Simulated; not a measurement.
## ZnO (P6_3mc), ideal shear of a crystal plane

These are results of an electronic-structure code, DFT r2SCAN, scalar-relativistic, plane waves, PAW, not measurements. The runs took a 500 eV cutoff, a Γ-centred 9×9×3 mesh and Gaussian smearing (0.05 eV). No spin polarisation. Energies are free energies at this smearing, counted from the undisturbed cell; pressure is positive in compression.

Reference structure (as given, not relaxed at this level; it stands at -1.1 GPa):

```
CELL_PARAMETERS angstrom
-1.62470 -2.81406 0.00000
1.62470 -2.81406 0.00000
0.00000 0.00000 10.40760
ATOMIC_POSITIONS crystal
Zn 0.66667 0.66667 0.90450
Zn 0.66667 0.66667 0.40450
Zn 0.33333 0.33333 0.15450
Zn 0.33333 0.33333 0.65450
O 0.66667 0.66667 0.09555
O 0.66667 0.66667 0.59555
O 0.33333 0.33333 0.34555
O 0.33333 0.33333 0.84555
```

The cut lies on the cell's a–b face, a (0 0 1) plane (indices in the standard cell, whose axes needn't be the Cartesian ones shown) of area 9.14 Å², between layers 1.99 Å apart. Vector c is tilted by f times 1·a + 0·b (length 3.249 Å) with the atoms' Cartesian places fixed: one unrelaxed fault a cell. The traction is dγ/du, the slope of γ against the slip u in Å. Some rows repeat others by symmetry and weren't run.

| f | γ (mJ/m²) | traction (GPa) |
| --- | --- | --- |
| 0.0000 | 0 | 0.0 |
| 0.1000 | 76 | 4.8 |
| 0.2000 | 314 | 9.8 |
| 0.3000 | 683 | 12.1 |
| 0.4000 | 1036 | 8.6 |
| 0.5000 | 1184 | 0.0 |
| 0.6000 | 1036 | -8.6 |
| 0.7000 | 683 | -12.1 |
| 0.8000 | 314 | -9.8 |
| 0.9000 | 76 | -4.8 |

Read off the first barrier and the stress needed to climb it, and compare with Frenkel's sinusoid.

The first sampled maximum lies at f = 0.500, a slip of 1.62 Å, with γ ≈ 1184 mJ/m², which stands in for the unstable fault energy γ_us, and the steepest sampled slope before it is 12.1 GPa. A sinusoid γ = γ_us sin²(πu/λ) with its maximum there has λ = 3.25 Å and a largest slope πγ_us/λ = 11.4 GPa (1 mJ/m² per Å = 0.01 GPa). The stand-in is too high: the stress and forces give a traction of 3.1 GPa across the line at this point, so it is no saddle, and slip that bends off the line crosses lower.

Is there a metastable fault on this line?

Apart from points where γ returns to about zero, no local minimum shows among the samples, so at this sampling the line offers no fault for a dislocation to split on; a fault can still lie off the line.

The cut is rigid; relaxing the faces lowers these energies and usually the stresses. The start isn't at rest at this level: it stands under -1.1 GPa with forces up to 0.03 eV/Å, so these aren't the figures of the relaxed crystal.